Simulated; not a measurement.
# NbC (Niobocarbide) (Fm-3m): a series of runs

One crystal, NbC (Niobocarbide), is run at these levels: PBEsol; tasks: relaxation of cell and atoms.

All numbers are computed with an electronic-structure code; they aren't measurements. Logs are shortened: lines on timing, memory, paths and dates and some standing lists are left out, and cuts for length are marked.

### 1 The crystal as given

The structure is cubic, space group Fm-3m (No. 225). Conventional cell: a = 4.469 Å, b = 4.469 Å, c = 4.469 Å, α = 90.00°, β = 90.00°, γ = 90.00°. Around Nb (site symmetry m-3m) lie 6 C at 2.23 Å. C (site symmetry m-3m) has 6 Nb at 2.23 Å as nearest neighbours.

### 2 Relaxation of cell and atoms, PBEsol

File input.yaml:

```yaml
crystal:
  lattice:
    - [0.0, 2.23455, 2.23455]
    - [2.23455, 0.0, 2.23455]
    - [2.23455, 2.23455, 0.0]
  atoms:
    - { symbol: Nb, position: [0.0, 0.0, 0.0] }
    - { symbol: C, position: [0.5, 0.5, 0.5] }
kpoints:
  mp_grid: { grid: [10, 10, 10] }
scf:
  occupations: { method: fermi_dirac, width: 0.05 }
hamiltonian:
  xc: pbesol
  pseudopotentials: { kind: all_electron, lapw: { basis_error: 0.001 } }
output:
  forces: true
  stress: true
relax:
  f_tol: 0.01
  max_steps: 60
  cell: {}
```

Potentials or basis: all-electron LAPW, scalar-relativistic.

The run is started by

```
$ dft run input.yaml --threads 1 --pin off --max-ram 3072MiB --backend cpu --events-out ev --progress --plain --runs-dir out
```

The program printed:

```text
Warning: RAYON_NUM_THREADS=1 ignored (pool sized by the plan → 1); use --threads N
The last accepted step is kept in <dir> (removed where the run ends without a failure and the disk answers)
LAPW: plane waves up to 8.955 Å⁻¹, error target 1.0e-3 eV per atom; small_component_spin mean_spin; C in spheres of 0.951 Å, 6 of its electrons in bands, Dirac shells []; Nb in spheres of 1.216 Å, 31 of its electrons in bands, Dirac shells [] (how accurate: hamiltonian.pseudopotentials.lapw.basis_error, Limitations)
Engine: dft, x86_64-unknown-linux-gnu
Pseudopotentials: kind: all_electron
Pseudopotential: Nb, LAPW, valence charge 31, lapw/all_electron/scalar/gaussian/Nb, Koelling and Harmon's equation, gaussian nucleus
Pseudopotential: C, LAPW, valence charge 6, lapw/all_electron/scalar/gaussian/C, Koelling and Harmon's equation, gaussian nucleus
Functional definition: PBEsol
  exchange = pbesol_x
  correlation = pbesol_c
Crystal: 2 atoms, lattice volume = 22.315 Å³
Basis set: ecut = 305.53220577133857 eV, 283 PW (Γ), exchange–correlation at level 2
Bands: 23, of which v1, the nominal top of the filled ones, is band 19 counted from 1 (18 counted from 0)
Symmetry: 48 space group operations
Space group: Fm-3m (ITA 225), of the structure as read, at distance tolerance 2.8e-5 Å
k-points: 47 of 1000
Non-local potential: Nb, projectors of the file, none
Non-local potential: C, projectors of the file, none
Initial density: superposition of atomic densities (chi_scale 0.1, normalization cell, long waves kept (reshape's long-wave potential 0.00 eV rms))
Initial wavefunctions: plane waves of lowest kinetic energy (no species holds an atomic orbital)
Functional: x = pbesol(κ = 0.804, μ = 0.12345679012345678), c = pbesol(β = 0.046)
iter 1 solved again at ethr=2.57e-2 eV; its pass at ethr=1.00e-1 eV (dr2=9.50e0 eV) is discarded
SCF iter   1: F=—  HF=-104926.370670 eV  |F-HF|=—  |Δ(HF+E_count)|=         —  Δρ=1.78e-1  dr2=9.50e0  ethr=2.57e-2  ⟨swp⟩=2.0  Hψ=6880  notcnv=0
preconditioner: auto → Kerker (q_TF=auto, 2.968 Å⁻¹)  [metal: Δε(μ)=0.033 eV  Ē_g=20.133 eV  σ=0.050 eV  W_gap=0.16  n_scr=14 (ndim 8)  ℏωp=30.4 eV  f_vac=0.000  D(μ)=0.60/eV (n_scr^D=0)]
iter 2 solved again at ethr=7.31e-4 eV; its pass at ethr=2.57e-2 eV (dr2=2.70e-1 eV) is discarded
SCF iter   2: F=—  HF=-104922.840289 eV  |F-HF|=—  |Δ(HF+E_count)|=    3.53e0  Δρ=3.41e-2  dr2=2.70e-1  ethr=7.31e-4  ⟨swp⟩=2.0  Hψ=5414  notcnv=0
preconditioner: auto → none  [insulator: Δε(μ)=0.298 eV  Ē_g=9.463 eV  σ=0.050 eV  W_gap=0.88  n_scr=14 (ndim 8)  ℏωp=23.6 eV  f_vac=0.000  D(μ)=0.26/eV (n_scr^D=0)  ε∞_Penn≈7.2]
SCF iter   3: F=—  HF=-104922.798578 eV  |F-HF|=—  |Δ(HF+E_count)|=         —  Δρ=1.45e-2  dr2=2.33e-2  ethr=7.31e-4  ⟨swp⟩=4.0  Hψ=9883  notcnv=0
the basis was enlarged: its passes take 90.3 KiB over the memory plan, 1 of 1 planned eigensolver slots
automatic band count: the SCF goes on with 27 bands, as 23 were too few: the levels above may hold too much charge
SCF iter   4: F=—  HF=-104922.777856 eV  |F-HF|=—  |Δ(HF+E_count)|=   2.07e-2  Δρ=2.96e-3  dr2=2.28e-3  ethr=6.31e-5  ⟨swp⟩=2.1  Hψ=3841  notcnv=0
SCF iter   5: F=—  HF=-104922.777358 eV  |F-HF|=—  |Δ(HF+E_count)|=   4.98e-4  Δρ=3.93e-4  dr2=3.79e-5  ethr=6.17e-6  ⟨swp⟩=2.0  Hψ=3516  notcnv=0
SCF iter   6: F=—  HF=-104922.777339 eV  |F-HF|=—  |Δ(HF+E_count)|=   1.91e-5  Δρ=3.29e-5  dr2=9.82e-8  ethr=1.02e-7  ⟨swp⟩=2.1  Hψ=3522  notcnv=0
SCF iter   7: F=—  HF=-104922.777338 eV  |F-HF|=—  |Δ(HF+E_count)|=   8.51e-7  Δρ=1.71e-5  dr2=7.93e-8  ethr=2.65e-10  ⟨swp⟩=2.9  Hψ=3633  notcnv=0
SCF iter   8: F=-104922.777338 eV  HF=-104922.777338 eV  |F-HF|=3.64e-10  |Δ(HF+E_count)|=   3.52e-8  Δρ=2.02e-6  dr2=5.41e-10  ethr=2.14e-10  ⟨swp⟩=2.0  Hψ=3516  notcnv=0
SCF 1 converged in 8 iterations: F = -104922.777338 eV  dr2 = 5.41e-10
relax step   1: F+E_penalty+E_count = -104922.77733793 eV  Δ(F+E_penalty+E_count) = +0.000e0 eV  max|allowed force component| = 1.430e-30 eV/Å  Δτ_max = 0.0000 Å  P = -4.175 GPa  Ω = 22.315 Å³  (8 SCF iters, accepted)
Crystal: 2 atoms, lattice volume = 21.866 Å³
Basis set: ecut = 309.704168855069 eV, 283 PW (Γ), exchange–correlation at level 2
Bands: 27, of which v1, the nominal top of the filled ones, is band 19 counted from 1 (18 counted from 0)
Initial density: handed on by an earlier stage of this run
Initial wavefunctions: those handed on with the density
iter 1 solved again at ethr=5.43e-7 eV; its pass at ethr=1.00e-1 eV (dr2=2.01e-4 eV) is discarded
SCF iter   1: F=—  HF=-104922.780530 eV  |F-HF|=—  |Δ(HF+E_count)|=         —  Δρ=1.13e-3  dr2=2.21e-4  ethr=5.43e-7  ⟨swp⟩=4.0  Hψ=6681  notcnv=0
preconditioner: auto → none  [insulator: Δε(μ)=0.263 eV  Ē_g=14.172 eV  σ=0.050 eV  W_gap=0.85  n_scr=14 (ndim 8)  ℏωp=23.8 eV  f_vac=0.000  D(μ)=0.27/eV (n_scr^D=0)  ε∞_Penn≈3.8]
iter 2 solved again at ethr=1.84e-8 eV; its pass at ethr=5.43e-7 eV (dr2=6.82e-6 eV) is discarded
SCF iter   2: F=—  HF=-104922.780197 eV  |F-HF|=—  |Δ(HF+E_count)|=   3.33e-4  Δρ=2.49e-4  dr2=6.83e-6  ethr=1.84e-8  ⟨swp⟩=2.0  Hψ=5972  notcnv=0
SCF iter   3: F=—  HF=-104922.780183 eV  |F-HF|=—  |Δ(HF+E_count)|=   1.39e-5  Δρ=1.94e-4  dr2=9.52e-6  ethr=1.84e-8  ⟨swp⟩=2.3  Hψ=3541  notcnv=0
SCF iter   4: F=—  HF=-104922.780180 eV  |F-HF|=—  |Δ(HF+E_count)|=   2.97e-6  Δρ=4.77e-5  dr2=2.66e-7  ethr=1.84e-8  ⟨swp⟩=2.0  Hψ=3520  notcnv=0
SCF iter   5: F=-104922.780180 eV  HF=-104922.780180 eV  |F-HF|=8.09e-9  |Δ(HF+E_count)|=   3.73e-8  Δρ=1.37e-5  dr2=2.20e-8  ethr=7.18e-10  ⟨swp⟩=2.0  Hψ=3516  notcnv=0
SCF 2 converged in 5 iterations: F = -104922.780180 eV  dr2 = 2.20e-8
relax step   2: F+E_penalty+E_count = -104922.78018043 eV  Δ(F+E_penalty+E_count) = -2.842e-3 eV  max|allowed force component| = 1.643e-30 eV/Å  Δτ_max = 0.0000 Å  P = +2.262 GPa  Ω = 21.866 Å³  (5 SCF iters, accepted)
Crystal: 2 atoms, lattice volume = 22.022 Å³
Basis set: ecut = 308.24129017261555 eV, 283 PW (Γ), exchange–correlation at level 2
iter 1 solved again at ethr=6.57e-8 eV; its pass at ethr=1.00e-1 eV (dr2=2.43e-5 eV) is discarded
SCF iter   1: F=—  HF=-104922.781295 eV  |F-HF|=—  |Δ(HF+E_count)|=         —  Δρ=3.94e-4  dr2=2.74e-5  ethr=6.57e-8  ⟨swp⟩=4.7  Hψ=6762  notcnv=0
preconditioner: auto → none  [insulator: Δε(μ)=0.262 eV  Ē_g=14.095 eV  σ=0.050 eV  W_gap=0.85  n_scr=14 (ndim 8)  ℏωp=23.7 eV  f_vac=0.000  D(μ)=0.28/eV (n_scr^D=0)  ε∞_Penn≈3.8]
iter 2 solved again at ethr=2.35e-9 eV; its pass at ethr=6.57e-8 eV (dr2=8.71e-7 eV) is discarded
SCF iter   2: F=—  HF=-104922.781253 eV  |F-HF|=—  |Δ(HF+E_count)|=   4.20e-5  Δρ=8.53e-5  dr2=8.72e-7  ethr=2.35e-9  ⟨swp⟩=2.0  Hψ=5972  notcnv=0
SCF iter   3: F=—  HF=-104922.781251 eV  |F-HF|=—  |Δ(HF+E_count)|=   1.66e-6  Δρ=6.26e-5  dr2=9.99e-7  ethr=2.35e-9  ⟨swp⟩=2.3  Hψ=3534  notcnv=0
SCF iter   4: F=-104922.781251 eV  HF=-104922.781251 eV  |F-HF|=3.90e-8  |Δ(HF+E_count)|=   3.15e-7  Δρ=1.55e-5  dr2=3.10e-8  ethr=2.35e-9  ⟨swp⟩=2.0  Hψ=3516  notcnv=0
SCF 3 converged in 4 iterations: F = -104922.781251 eV  dr2 = 3.10e-8
relax step   3: F+E_penalty+E_count = -104922.78125058 eV  Δ(F+E_penalty+E_count) = -1.070e-3 eV  max|allowed force component| = 7.100e-30 eV/Å  Δτ_max = 0.0000 Å  P = -0.050 GPa  Ω = 22.022 Å³  (4 SCF iters, accepted)
Crystal: 2 atoms, lattice volume = 22.018 Å³
Basis set: ecut = 308.27300007227416 eV, 283 PW (Γ), exchange–correlation at level 2
iter 1 solved again at ethr=1.73e-10 eV; its pass at ethr=1.00e-1 eV (dr2=6.40e-8 eV) is discarded
SCF iter   1: F=—  HF=-104922.781252 eV  |F-HF|=—  |Δ(HF+E_count)|=         —  Δρ=1.81e-5  dr2=6.46e-8  ethr=1.73e-10  ⟨swp⟩=4.8  Hψ=6489  notcnv=0
preconditioner: auto → none  [insulator: Δε(μ)=0.262 eV  Ē_g=14.097 eV  σ=0.050 eV  W_gap=0.85  n_scr=14 (ndim 8)  ℏωp=23.7 eV  f_vac=0.000  D(μ)=0.28/eV (n_scr^D=0)  ε∞_Penn≈3.8]
SCF iter   2: F=-104922.781251 eV  HF=-104922.781251 eV  |F-HF|=3.28e-8  |Δ(HF+E_count)|=   8.93e-7  Δρ=1.20e-5  dr2=3.31e-8  ethr=1.73e-10  ⟨swp⟩=2.3  Hψ=3536  notcnv=0
SCF 4 converged in 2 iterations: F = -104922.781251 eV  dr2 = 3.31e-8
relax step   4: F+E_penalty+E_count = -104922.78125108 eV  Δ(F+E_penalty+E_count) = -5.003e-7 eV  max|allowed force component| = 6.311e-30 eV/Å  Δτ_max = 0.0000 Å  P = +0.004 GPa  Ω = 22.018 Å³  (2 SCF iters, accepted)
iter 1 solved again at ethr=8.96e-11 eV; its pass at ethr=1.00e-1 eV (dr2=3.31e-8 eV) is discarded
SCF iter   1: F=—  HF=-104922.781252 eV  |F-HF|=—  |Δ(HF+E_count)|=         —  Δρ=1.20e-5  dr2=3.32e-8  ethr=8.96e-11  ⟨swp⟩=3.0  Hψ=5999  notcnv=0
preconditioner: auto → none  [insulator: Δε(μ)=0.262 eV  Ē_g=14.096 eV  σ=0.050 eV  W_gap=0.85  n_scr=14 (ndim 8)  ℏωp=23.7 eV  f_vac=0.000  D(μ)=0.28/eV (n_scr^D=0)  ε∞_Penn≈3.8]
SCF iter   2: F=-104922.781252 eV  HF=-104922.781252 eV  |F-HF|=2.37e-8  |Δ(HF+E_count)|=   8.69e-7  Δρ=7.64e-6  dr2=1.52e-8  ethr=8.96e-11  ⟨swp⟩=2.4  Hψ=3546  notcnv=0
SCF 5 converged in 2 iterations: F = -104922.781252 eV  dr2 = 1.52e-8
relax step   5: F+E_penalty+E_count = -104922.78125155 eV  Δ(F+E_penalty+E_count) = -4.723e-7 eV  max|allowed force component| = 7.363e-30 eV/Å  Δτ_max = 0.0000 Å  P = -0.000 GPa  Ω = 22.018 Å³  stress off target by 3.43e-4 GPa  SCF on the basis re-selected at this cell (its energy is not comparable with the rows above)  (2 SCF iters)
basis re-selected at this cell: Δ(F+E_penalty+E_count) = -4.723e-7 eV, ΔP = -0.004 GPa vs the last step (what re-selecting the basis moved, after the strain that the cell walked since its last selection, with what the two solves' SCF thresholds leave and, on support functions, any second-order correction that the steps lacked; it is no measure of the basis error at this ecutwfc). This SCF's stress stands 3.43e-4 GPa from its target on what of the cell is left free (relax.cell.stress_tol is 5.00e-2 GPa) and its largest allowed force component is 7.36e-30 eV/Å (relax.f_tol is 1.00e-2 eV/Å): within both
SCF converged after 2 iterations
Free energy (F): -104922.781252 eV
Harris-Foulkes:  -104922.781252 eV  (|F-HF|=2.37e-8)
Internal energy: -104922.778442 eV  (E = F + TS)
E sigma→0 (E₀):  -104922.779847 eV
Entropy (-TS):   -0.002810 eV (-1.405 meV/atom)
Fermi energy:    20.733947 eV
--- Per-component energies (eV) ---
  E_band       = -4977.510723
  E_kinetic    = 108502.546603
  E_xc         = -3325.759535
  E_electrostatic = -210099.565510  (all electrons and nuclei)
  E_smearing   = -0.002810  (= −TS)
  E_closure    = 0.000000  (closes the sum)
  E_atoms      = -104900.971647  (free atoms, spherical and without spin; not in F)
  Σ components = -104922.781252   (vs F -104922.781252, Δ=0.00e0)
  Basis errors (estimates in eV, not in F): energy 3.9e-4 per atom: plane waves 3.5e-4 (2.0e-4 summed), levels above the bands 3.6e-127, relativity 1.1e-8, radial functions 4.2e-5, core shells 2.1e-13; eigenvalues (radial functions only) 2.5e-5; not estimated: angular momenta, meshes, grids; target (lapw.basis_error) 1.0e-3; muffin-tin radii C 0.947 Å, Nb 1.211 Å
--- Forces (eV/Å), atoms counted from 1 ---
  atom   1  Nb    -0.00000000     0.00000000     0.00000000
  atom   2  C      0.00000000    -0.00000000    -0.00000000
  max |Σ_I F_I| component: 5.26e-30 eV/Å
--- Stress (GPa, compression-positive) ---
       -0.000343      -0.000000      -0.000000
       -0.000000      -0.000343      -0.000000
       -0.000000      -0.000000      -0.000343
  P = ⅓ Tr σ = -0.0003 GPa (-0.003 kbar)
--- Relaxed structure (4 steps of the walk, 4 accepted, 1 SCFs on fresh bases) ---
  F+E_penalty+E_count = -104922.78125155 eV   max|allowed force component| = 7.363e-30 eV/Å   (the final SCF, on the basis selected at the relaxed cell)
  cell:  # Å, volume = 22.0182 Å³
    - [9.681206862501621e-34, 2.2245943510184083, 2.2245943510184083]
    - [2.2245943510184083, 4.267374077550057e-34, 2.2245943510184083]
    - [2.2245943510184083, 2.2245943510184083, -9.362746110445648e-34]
  atoms:
    - { symbol: Nb, position: [-2.8056222525232448e-36, 3.2545218129275574e-36, 4.1523209337365086e-36] }
    - { symbol: C, position: [0.49999999999999994, 0.49999999999999994, 0.49999999999999994] }
```

It took 16 s on 1 thread of Intel Xeon Platinum 8488C (Sapphire Rapids), shared host; peak memory 0.35 GiB.

What came out:

| Item | Value |
| --- | --- |
| Free energy | -104922.7813 eV |
| Relaxed volume | 11.01 Å³/atom |
| Relaxed cell | a = 3.146 Å, b = 3.146 Å, c = 3.146 Å, α = 60.00°, β = 60.00°, γ = 60.00° |
| Space group after relaxing (to 0.05 Å) | Fm-3m (No. 225) |
| Energy gained by relaxing | 2.0 meV/atom |
| Ionic steps | 5 |
| Pressure after relaxing | 0.0 GPa |

The path:
```csv
step,energy change (eV),largest force (eV/Å),volume (Å³)
1,0.0000,0.0000,22.32
2,-0.0028,0.0000,21.87
3,-0.0039,0.0000,22.02
4,-0.0039,0.0000,22.02
5,-0.0039,0.0000,22.02
```

Final structure:
```xyz
2
Lattice="0.0000 2.2246 2.2246 2.2246 0.0000 2.2246 2.2246 2.2246 0.0000" Properties=species:S:1:pos:R:3 pbc="T T T"
Nb    0.0000    0.0000    0.0000
C     2.2246    2.2246    2.2246
```

### 3 Relaxation of cell and atoms, PBEsol, target pressure 5 GPa, at which the enthalpy is minimised

input.yaml: that of step 2 with these lines changed.

```diff
@@ -21,2 +21,2 @@
   max_steps: 60
-  cell: {}
+  cell: { p_target: 5 }
```

Potentials or basis: all-electron LAPW, scalar-relativistic.

The run is started by

```
$ dft run input.yaml --threads 1 --pin off --max-ram 3072MiB --backend cpu --events-out ev --progress --plain --runs-dir out
```

Wall time 17 s (1 thread of Intel Xeon Platinum 8488C (Sapphire Rapids), shared host); peak memory 0.36 GiB.

The run converged. Its results:

```
Free energy                                            : -104922.7762 eV
Relaxed volume                                         : 10.84 Å³/atom
Relaxed cell                                           : a = 3.130 Å, b = 3.130 Å, c = 3.130 Å, α = 60.00°, β = 60.00°, γ = 60.00°
Space group after relaxing (to 0.05 Å)                 : Fm-3m (No. 225)
Energy change on relaxing (the enthalpy is what falls) : +0.6 meV/atom
Ionic steps                                            : 5
Pressure after relaxing                                : 5.0 GPa
```

The path:
```csv
step,energy change (eV),largest force (eV/Å),volume (Å³)
1,0.0000,0.0000,22.32
2,0.0185,0.0000,21.34
3,0.0007,0.0000,21.70
4,0.0012,0.0000,21.69
5,0.0012,0.0000,21.69
```

Final structure:
```xyz
2
Lattice="0.0000 2.2134 2.2134 2.2134 0.0000 2.2134 2.2134 2.2134 0.0000" Properties=species:S:1:pos:R:3 pbc="T T T"
Nb    0.0000    0.0000    0.0000
C     2.2134    2.2134    2.2134
```

### 4 Relaxation of cell and atoms, PBEsol, target pressure 10 GPa, at which the enthalpy is minimised

input.yaml: that of step 3 with these lines changed.

```diff
@@ -21,2 +21,2 @@
   max_steps: 60
-  cell: { p_target: 5 }
+  cell: { p_target: 10 }
```

The run is started by

```
$ dft run input.yaml --threads 1 --pin off --max-ram 3072MiB --backend cpu --events-out ev --progress --plain --runs-dir out
```

Wall time 18 s (1 thread of Intel Xeon Platinum 8488C (Sapphire Rapids), shared host); peak memory 0.36 GiB.

It converged, with:

```yaml
Free_energy: -104922.7620 eV
Relaxed_volume: 10.69 Å³/atom
Relaxed_cell: a = 3.116 Å, b = 3.116 Å, c = 3.116 Å, α = 60.00°, β = 60.00°, γ = 60.00°
Space_group_after_relaxing_to_0.05_Å: Fm-3m (No. 225)
Energy_change_on_relaxing_the_enthalpy_is_what_falls: +7.7 meV/atom
Ionic_steps: 5
Pressure_after_relaxing: 10.0 GPa
```

Step by step:
```csv
step,energy change (eV),largest force (eV/Å),volume (Å³)
1,0.0000,0.0000,22.32
2,0.0687,0.0000,20.81
3,0.0131,0.0000,21.42
4,0.0153,0.0000,21.38
5,0.0153,0.0000,21.38
```

Final structure:
```xyz
2
Lattice="0.0000 2.2030 2.2030 2.2030 0.0000 2.2030 2.2030 2.2030 0.0000" Properties=species:S:1:pos:R:3 pbc="T T T"
Nb    0.0000    0.0000    0.0000
C     2.2030    2.2030    2.2030
```

### 5 The runs side by side

| cell | pressure (GPa) |
| --- | --- |
| relaxed | 0.0 |
| relaxed to 5 GPa | 5.0 |
| relaxed to 10 GPa | 10.0 |

Alike in all rows: task relaxation of cell and atoms; level PBEsol; potentials or basis all-electron LAPW, scalar-relativistic; no spin polarisation; k mesh 10 × 10 × 10; smearing fermi-dirac 0.05 eV; basis error allowed 0.001 eV/atom.

Compare energies only between runs with the same functional and basis.
